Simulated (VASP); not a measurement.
BaPbO3: equation of state with PBE

The system is BaPbO3.

```xyz
5
Lattice="4.3622 0.0000 0.0000 0.0000 4.3622 0.0000 0.0000 0.0000 4.3622" Properties=species:S:1:pos:R:3 pbc="T T T"
Pb    0.0000    0.0000    0.0000
Ba    2.1811    2.1811    2.1811
O     2.1811    0.0000    0.0000
O     0.0000    0.0000    2.1811
O     0.0000    2.1811    0.0000
```

The cell comes from a database or a generator and needn't be the stable form of this composition.

```yaml
Program: VASP 6.6.1
Task: equation of state
Functional: PBE
Potentials_or_basis: VASP PAW PBE potentials, release 64 (Pb_d, Ba_sv, O)
Cutoff: 520 eV
k_mesh: 6 × 6 × 6
Occupations: fermi-dirac, width 0.05 eV
Spin: no spin polarisation
```

```json
{"Equilibrium volume": "16.59 Å³/atom", "Bulk modulus": "96 GPa", "Pressure derivative of the bulk modulus": "4.8 (rough: it moves with the points fitted)"}
```

Energy against volume, from the lowest point:
```csv
volume (Å³/atom),energy (meV/atom)
15.606,19.66
15.938,8.25
16.270,1.89
16.602,0.00
16.934,2.02
17.266,7.55
17.598,16.32
```

All runs of the series together: 3.1 min on 1 thread of Intel(R) Xeon(R) 6975P-C (Granite Rapids), on a shared host.

Spin-orbit coupling is left out, which matters for the levels of Ba, Pb.
